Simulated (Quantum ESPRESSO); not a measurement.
# CuPt (R-3m) in Quantum ESPRESSO: notebook

The runs below take CuPt through band structure, with PBEsol.

Everything below comes from runs of Quantum ESPRESSO 7.5. Logs are shortened: lines on timing, memory, paths and dates and some standing lists are left out, and cuts for length are marked.

**1. The structure**

It takes space group R-3m (No. 166, trigonal). Conventional cell: a = 2.725 Å, b = 2.725 Å, c = 12.733 Å, α = 90.00°, β = 90.00°, γ = 120.00°. Pt (site symmetry -3m) is surrounded by 6 Cu at 2.64 Å and 6 Pt at 2.72 Å. Around Cu (site symmetry -3m) lie 6 Pt at 2.64 Å and 6 Cu at 2.72 Å.

The cell comes from a database or a generator and needn't be the stable form of this composition.

**2. Band structure, PBEsol**

Input file pw.in:

```
&CONTROL
  calculation = 'scf'
  prefix = 'pwscf'
  outdir = './tmp'
  pseudo_dir = './pseudo'
  tprnfor = .true.
  tstress = .true.
  disk_io = 'low'
/
&SYSTEM
  ibrav = 0
  celldm(1) = 8
  nat = 2
  ntyp = 2
  ecutwfc = 56
  ecutrho = 448
  nbnd = 25
  occupations = 'smearing'
  smearing = 'fd'
  degauss = 0.00367493
/
&ELECTRONS
  conv_thr = 4d-10
  electron_maxstep = 120
  mixing_beta = 0.5
/
ATOMIC_SPECIES
Pt   195.0840 pt_pbesol_v1.4.uspp.F.UPF
Cu    63.5460 cu_pbesol_v1.2.uspp.F.UPF
CELL_PARAMETERS alat
  0.3217960218552   0.1857890198441   1.0026071849252
 -0.3217960218552   0.1857890198441   1.0026071849252
  0.0000000000000  -0.3715780396882   1.0026071849252
ATOMIC_POSITIONS crystal
Pt     0.5000000000    0.5000000000    0.5000000000
Cu     0.0000000000    0.0000000000    0.0000000000
K_POINTS automatic
11 11 11 0 0 0
```

Input file bands.in:

```
&CONTROL
  calculation = 'bands'
  prefix = 'pwscf'
  outdir = './tmp'
  pseudo_dir = './pseudo'
  disk_io = 'low'
  verbosity = 'high'
/
&SYSTEM
  ibrav = 0
  celldm(1) = 8
  nat = 2
  ntyp = 2
  ecutwfc = 56
  ecutrho = 448
  nbnd = 25
  occupations = 'smearing'
  smearing = 'fd'
  degauss = 0.00367493
/
&ELECTRONS
  conv_thr = 1d-08
  electron_maxstep = 120
  mixing_beta = 0.5
  diago_full_acc = .true.
  startingwfc = 'random'
/
ATOMIC_SPECIES
Pt   195.0840 pt_pbesol_v1.4.uspp.F.UPF
Cu    63.5460 cu_pbesol_v1.2.uspp.F.UPF
CELL_PARAMETERS alat
  0.3217960218552   0.1857890198441   1.0026071849252
 -0.3217960218552   0.1857890198441   1.0026071849252
  0.0000000000000  -0.3715780396882   1.0026071849252
ATOMIC_POSITIONS crystal
Pt     0.5000000000    0.5000000000    0.5000000000
Cu     0.0000000000    0.0000000000    0.0000000000
K_POINTS crystal
60
 0.0000000000  0.0000000000  0.0000000000 1
 0.0625000000  0.0000000000  0.0000000000 1
 0.1250000000  0.0000000000  0.0000000000 1
 0.1875000000  0.0000000000  0.0000000000 1
 0.2500000000  0.0000000000  0.0000000000 1
 0.3125000000  0.0000000000  0.0000000000 1
 0.3750000000  0.0000000000  0.0000000000 1
 0.4375000000  0.0000000000  0.0000000000 1
 0.5000000000  0.0000000000  0.0000000000 1
 0.5000000000  0.0379117699 -0.0379117699 1
 0.5000000000  0.0758235397 -0.0758235397 1
 0.5000000000  0.1137353096 -0.1137353096 1
 0.5000000000  0.1516470795 -0.1516470795 1
 0.5000000000  0.1895588493 -0.1895588493 1
 0.8104411507  0.5000000000  0.1895588493 1
 0.7759476895  0.5000000000  0.2240523105 1
 0.7414542283  0.5000000000  0.2585457717 1
 0.7069607671  0.5000000000  0.2930392329 1
 0.6724673059  0.5000000000  0.3275326941 1
 0.6379738447  0.5000000000  0.3620261553 1
 0.6034803836  0.5000000000  0.3965196164 1
 0.5689869224  0.5000000000  0.4310130776 1
 0.5344934612  0.5000000000  0.4655065388 1
 0.5000000000  0.5000000000  0.5000000000 1
 0.3750000000  0.3750000000  0.3750000000 1
 0.2500000000  0.2500000000  0.2500000000 1
 0.1250000000  0.1250000000  0.1250000000 1
 0.0000000000  0.0000000000  0.0000000000 1
 0.0313435841  0.0000000000 -0.0313435841 1
 0.0626871681  0.0000000000 -0.0626871681 1
 0.0940307522  0.0000000000 -0.0940307522 1
 0.1253743362  0.0000000000 -0.1253743362 1
 0.1567179203  0.0000000000 -0.1567179203 1
 0.1880615044  0.0000000000 -0.1880615044 1
 0.2194050884  0.0000000000 -0.2194050884 1
 0.2507486725  0.0000000000 -0.2507486725 1
 0.2820922566  0.0000000000 -0.2820922566 1
 0.3134358406  0.0000000000 -0.3134358406 1
 0.3447794247  0.0000000000 -0.3447794247 1
 0.6552205753  0.3447794247  0.0000000000 1
 0.6241764603  0.3758235397  0.0000000000 1
 0.5931323452  0.4068676548  0.0000000000 1
 0.5620882301  0.4379117699  0.0000000000 1
 0.5310441151  0.4689558849  0.0000000000 1
 0.5000000000  0.5000000000  0.0000000000 1
 0.6552205753  0.6552205753  0.1895588493 1
 0.6396985178  0.6396985178  0.2206029644 1
 0.6241764603  0.6241764603  0.2516470795 1
 0.6086544027  0.6086544027  0.2826911945 1
 0.5931323452  0.5931323452  0.3137353096 1
 0.5776102877  0.5776102877  0.3447794247 1
 0.5620882301  0.5620882301  0.3758235397 1
 0.5465661726  0.5465661726  0.4068676548 1
 0.5310441151  0.5310441151  0.4379117699 1
 0.5155220575  0.5155220575  0.4689558849 1
 0.5000000000  0.5000000000  0.5000000000 1
 0.5000000000  0.0000000000  0.0000000000 1
 0.6034803836  0.1149264749  0.1149264749 1
 0.7069607671  0.2298529498  0.2298529498 1
 0.8104411507  0.3447794247  0.3447794247 1
```

Potentials or basis: GBRV 1.5 PBEsol.

Started as:

```
$ OMP_NUM_THREADS=1 mpirun -n 2 pw.x -nk 2 -in pw.in > pw.out
$ OMP_NUM_THREADS=1 mpirun -n 2 pw.x -nk 2 -in bands.in > bands.out
```

pw.out:

```text
This program is part of the open-source Quantum ESPRESSO suite
     for quantum simulation of materials; please cite
         "P. Giannozzi et al., J. Phys.:Condens. Matter 21 395502 (2009);
         "P. Giannozzi et al., J. Phys.:Condens. Matter 29 465901 (2017);
         "P. Giannozzi et al., J. Chem. Phys. 152 154105 (2020);
     in publications or presentations arising from this work. More details at

     Message from routine setup:
     using ibrav=0 with symmetry is DISCOURAGED, use correct ibrav instead

     K-points division:     npool     =       2
     Subspace diagonalization in iterative solution of the eigenvalue problem:
     a serial algorithm will be used

     G-vector sticks info
     --------------------
     sticks:   dense  smooth     PW     G-vecs:    dense   smooth      PW
     Sum        1491     751    257                29431    10467    2075

     Using Slab Decomposition

     bravais-lattice index     =            0
     lattice parameter (alat)  =       8.0000  a.u.
     unit-cell volume          =     184.1420 (a.u.)^3
     number of atoms/cell      =            2
     number of atomic types    =            2
     number of electrons       =        35.00
     number of Kohn-Sham states=           25
     kinetic-energy cutoff     =      56.0000  Ry
     charge density cutoff     =     448.0000  Ry
     scf convergence threshold =      4.0E-10
     mixing beta               =       0.5000
     number of iterations used =            8  plain     mixing
     Exchange-correlation= SLA  PW   PSX  PSC
                           (   1   4  10   8   0   0   0)

     celldm(1)=   8.000000  celldm(2)=   0.000000  celldm(3)=   0.000000
     celldm(4)=   0.000000  celldm(5)=   0.000000  celldm(6)=   0.000000

     crystal axes: (cart. coord. in units of alat)
               a(1) = (   0.321796   0.185789   1.002607 )
               a(2) = (  -0.321796   0.185789   1.002607 )
               a(3) = (   0.000000  -0.371578   1.002607 )

     reciprocal axes: (cart. coord. in units 2 pi/alat)
               b(1) = (  1.553779  0.897075  0.332467 )
               b(2) = ( -1.553779  0.897075  0.332467 )
               b(3) = (  0.000000 -1.794150  0.332467 )

     PseudoPot. # 1 for Pt read from file:
     pt_pbesol_v1.4.uspp.F.UPF
     Pseudo is Ultrasoft + core correction, Zval = 16.0
     Generated by new atomic code, or converted to UPF format
     Using radial grid of  985 points,  6 beta functions with:
                l(1) =   0
                l(2) =   0
                l(3) =   1
                l(4) =   1
                l(5) =   2
                l(6) =   2
     Q(r) pseudized with  8 coefficients,  rinner =    1.300   1.300   1.300
                                                       1.300   1.300

     PseudoPot. # 2 for Cu read from file:
     cu_pbesol_v1.2.uspp.F.UPF
     Pseudo is Ultrasoft + core correction, Zval = 19.0
     Generated by new atomic code, or converted to UPF format
     Using radial grid of  867 points,  6 beta functions with:
                l(1) =   0
                l(2) =   0
                l(3) =   1
                l(4) =   1
                l(5) =   2
                l(6) =   2
     Q(r) pseudized with  8 coefficients,  rinner =    1.150   1.150   1.150
                                                       1.150   1.150

     atomic species   valence    mass     pseudopotential
     Pt               16.00   195.08400     Pt( 1.00)
     Cu               19.00    63.54600     Cu( 1.00)

     12 Sym. Ops., with inversion, found

   Cartesian axes

     site n.     atom                  positions (alat units)
         1        Pt     tau(   1) = (   0.0000000   0.0000000   1.5039108  )
         2        Cu     tau(   2) = (   0.0000000   0.0000000   0.0000000  )

     number of k points=   146  Fermi-Dirac smearing, width (Ry)=  0.0037

     Number of k-points >= 100: set verbosity='high' to print them.

     Dense  grid:    29431 G-vectors     FFT dimensions: (  60,  60,  60)

     Smooth grid:    10467 G-vectors     FFT dimensions: (  45,  45,  45)

     Check: negative core charge=   -0.000001

     Initial potential from superposition of free atoms

     starting charge      33.5000, renormalised to      35.0000

     negative rho (up, down):  1.899E-01 0.000E+00
     Starting wfcs are   25 randomized atomic wfcs

     Self-consistent Calculation

     iteration #  1     ecut=    56.00 Ry     beta= 0.50
     Davidson diagonalization with overlap
     ethr =  1.00E-02,  avg # of iterations =  5.7

     negative rho (up, down):  1.714E-01 0.000E+00

     total energy              =    -612.59546891 Ry
     estimated scf accuracy    <       3.88850904 Ry

     iteration #  2     ecut=    56.00 Ry     beta= 0.50
     Davidson diagonalization with overlap
     ethr =  1.00E-02,  avg # of iterations =  2.0

     negative rho (up, down):  1.762E-01 0.000E+00

     total energy              =    -613.75252357 Ry
     estimated scf accuracy    <       1.75389192 Ry

     iteration #  3     ecut=    56.00 Ry     beta= 0.50
     Davidson diagonalization with overlap
     ethr =  5.01E-03,  avg # of iterations =  1.6

     negative rho (up, down):  1.752E-01 0.000E+00

     total energy              =    -614.03486343 Ry
     estimated scf accuracy    <       0.51985685 Ry

     iteration #  4     ecut=    56.00 Ry     beta= 0.50
     Davidson diagonalization with overlap
     ethr =  1.49E-03,  avg # of iterations =  1.2

     negative rho (up, down):  1.737E-01 0.000E+00

     total energy              =    -614.08578586 Ry
     estimated scf accuracy    <       0.00860003 Ry

     iteration #  5     ecut=    56.00 Ry     beta= 0.50
     Davidson diagonalization with overlap
     ethr =  2.46E-05,  avg # of iterations =  3.6

     negative rho (up, down):  1.735E-01 0.000E+00

     total energy              =    -614.08888744 Ry
     estimated scf accuracy    <       0.00622350 Ry

     iteration #  6     ecut=    56.00 Ry     beta= 0.50
     Davidson diagonalization with overlap
     ethr =  1.78E-05,  avg # of iterations =  1.8

     negative rho (up, down):  1.734E-01 0.000E+00

     total energy              =    -614.08987227 Ry
     estimated scf accuracy    <       0.00020503 Ry

     iteration #  7     ecut=    56.00 Ry     beta= 0.50
     Davidson diagonalization with overlap
     ethr =  5.86E-07,  avg # of iterations =  3.0

     negative rho (up, down):  1.733E-01 0.000E+00

     total energy              =    -614.08991496 Ry
     estimated scf accuracy    <       0.00001914 Ry

     iteration #  8     ecut=    56.00 Ry     beta= 0.50
     Davidson diagonalization with overlap
     ethr =  5.47E-08,  avg # of iterations =  2.9

     negative rho (up, down):  1.733E-01 0.000E+00

     total energy              =    -614.08992048 Ry
     estimated scf accuracy    <       0.00000015 Ry

     iteration #  9     ecut=    56.00 Ry     beta= 0.50
     Davidson diagonalization with overlap
     ethr =  4.42E-10,  avg # of iterations =  4.5

     negative rho (up, down):  1.733E-01 0.000E+00

     total energy              =    -614.08992065 Ry
     estimated scf accuracy    <       0.00000003 Ry

     iteration # 10     ecut=    56.00 Ry     beta= 0.50
     Davidson diagonalization with overlap
     ethr =  7.37E-11,  avg # of iterations =  2.2

     negative rho (up, down):  1.733E-01 0.000E+00

     total energy              =    -614.08992066 Ry
     estimated scf accuracy    <       0.00000002 Ry

     iteration # 11     ecut=    56.00 Ry     beta= 0.50
     Davidson diagonalization with overlap
     ethr =  4.70E-11,  avg # of iterations =  1.2

     negative rho (up, down):  1.733E-01 0.000E+00

     End of self-consistent calculation

     Number of k-points >= 100: set verbosity='high' to print the bands.

     the Fermi energy is    18.9158 ev

!    total energy              =    -614.08992066 Ry
     estimated scf accuracy    <          3.3E-10 Ry
     smearing contrib. (-TS)   =      -0.00069612 Ry
     internal energy E=F+TS    =    -614.08922454 Ry

     The total energy is F=E-TS. E is the sum of the following terms:
     one-electron contribution =    -304.91666556 Ry
     hartree contribution      =     178.77913637 Ry
     xc contribution           =     -95.09335793 Ry
     ewald contribution        =    -392.85833741 Ry

     convergence has been achieved in  11 iterations

     negative rho (up, down):  1.733E-01 0.000E+00

     Forces acting on atoms (cartesian axes, Ry/au):

     atom    1 type  1   force =     0.00000000   -0.00000000    0.00000000
     atom    2 type  2   force =    -0.00000000    0.00000000   -0.00000000

     Total force =     0.000000     Total SCF correction =     0.000000

     Computing stress (Cartesian axis) and pressure

     negative rho (up, down):  1.733E-01 0.000E+00
          total   stress  (Ry/bohr**3)                   (kbar)     P=      -43.52
  -0.00030930   0.00000000  -0.00000000          -45.50        0.00       -0.00
   0.00000000  -0.00030930  -0.00000000            0.00      -45.50       -0.00
   0.00000000  -0.00000000  -0.00026896            0.00       -0.00      -39.57

=------------------------------------------------------------------------------=
   JOB DONE.
=------------------------------------------------------------------------------=
```

It took 2.2 min on 2 MPI ranks of Arm Neoverse V2, shared host; peak memory 0.28 GiB.

Results:

- Free energy: -8355.1190 eV
- Pressure: -4.4 GPa
- Band gap on the k mesh: none (metal or under the smearing width)

Levels at the corners of the path, in eV from the Fermi level:
```
point  band 14  band 15  band 16  band 17  band 18  band 19  band 20  band 21  band 22  band 23
    Γ    -2.48    -1.62    -1.62    -0.22    -0.22    -0.04     5.99    15.45    18.58    18.59
    L    -2.02    -1.79    -1.29     0.64     1.04     3.49     6.53     8.82    12.03    15.33
   B1    -1.77    -1.66    -1.09    -0.42     3.81     4.38     5.95     5.96    10.73    12.17
    B    -1.77    -1.66    -1.09    -0.42     3.81     4.38     5.95     5.96    10.73    12.17
    Z    -2.30    -2.30    -1.80    -1.80    -0.93    -0.93    12.61    15.82    15.92    20.87
    Γ    -2.48    -1.62    -1.62    -0.22    -0.22    -0.04     5.99    15.45    18.58    18.59
    X    -1.81    -1.57    -1.14    -0.51     3.91     4.15     5.68     7.57     8.97    13.44
    Q    -1.81    -1.57    -1.14    -0.51     3.91     4.15     5.68     7.57     8.97    13.44
    F    -0.97    -0.61    -0.34    -0.05     0.67     1.90     5.28     8.59    11.47    12.47
   P1    -1.31    -0.94    -0.60     0.59     0.83     1.52     5.17     9.90    12.07    12.39
    Z    -2.30    -2.30    -1.80    -1.80    -0.93    -0.93    12.61    15.82    15.92    20.87
    L    -2.02    -1.79    -1.29     0.64     1.04     3.49     6.53     8.82    12.03    15.33
    P    -1.31    -0.94    -0.60     0.59     0.83     1.52     5.17     9.90    12.07    12.39
```

Caveat: spin-orbit coupling is left out, which moves the levels of the heavy elements.

[end of part 1 of 3]
